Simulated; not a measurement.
# Field gradients of KNaSiF6 from run to run

Cell of run 1: a COD entry, its atoms then relaxed with PBE in this cell.

Space group Pnma (No. 62); a = 9.3246, b = 5.4992, c = 9.7892 Å.

| site | Wyckoff | site symmetry | x | y | z |
| --- | --- | --- | --- | --- | --- |
| K | 4c | .m. | 0.5204 | 0.2500 | 0.1758 |
| Na | 4c | .m. | 0.3726 | 0.2500 | 0.5527 |
| Si | 4c | .m. | 0.2309 | 0.2500 | 0.9210 |
| F13 | 8d | 1 | 0.3273 | 0.4712 | 0.0037 |
| F21 | 8d | 1 | 0.1307 | 0.0285 | 0.8458 |
| F29 | 4c | .m. | 0.1102 | 0.2500 | 0.0561 |
| F33 | 4c | .m. | 0.3499 | 0.2500 | 0.7886 |

One atom of each set is listed.

All runs are DFT with the program (plane waves and PAW, scalar-relativistic unless spin–orbit coupling is named, Γ-centred meshes, Fermi–Dirac smearing where given) in this cell.

Run 1: PBE, atoms relaxed; 420 eV, 3×5×3 k-points, smearing 0.02 eV.
Run 2: r2SCAN, at the relaxed atoms; 500 eV, 3×5×3 k-points, smearing 0.02 eV.
Run 3: PBE, gradients read without the response of the cores, at the relaxed atoms; 420 eV, 3×5×3 k-points, smearing 0.02 eV.

Task: What does each run give, and what moves the gradients most?

Result: 

```csv
run,K V_zz (η),F13 V_zz (η),F21 V_zz (η),F29 V_zz (η),F33 V_zz (η)
1,-1.14 (0.75),11.31 (0.09),11.69 (0.01),10.94 (0.05),12.14 (0.06)
2,-1.24 (0.75),11.41 (0.09),11.69 (0.00),10.94 (0.05),12.17 (0.06)
3,-1.12 (0.74),11.57 (0.09),11.97 (0.01),11.20 (0.05),12.43 (0.06)
```

V_zz in 10²¹ V/m²; 5 of the 7 sets of like atoms are followed. Against run 1, the gradient tensors on these sites move by at most 0.11 in run 2 (F13), 0.28 in run 3 (F33). Taken one at a time, the response of the cores moves the tensors on these sites by up to 0.28 (largest principal value of the change, on F33), the functional (r2SCAN with its higher cutoff) by 0.11 (F13).

In run 2 the atoms aren't at the calculated equilibrium (largest force 0.46 eV/Å).

Cost: 3 timed runs behind this (inputs of 36 atoms) took 2 to 8.8 min of wall time each, on one thread of Arm Neoverse V1. Launch command: `dft run input.yaml --threads 1 --pin off --max-ram 3072MiB --backend cpu --events-out ev --progress --plain --runs-dir out`. The hosts were shared, so the times are rough. The program was a development build.
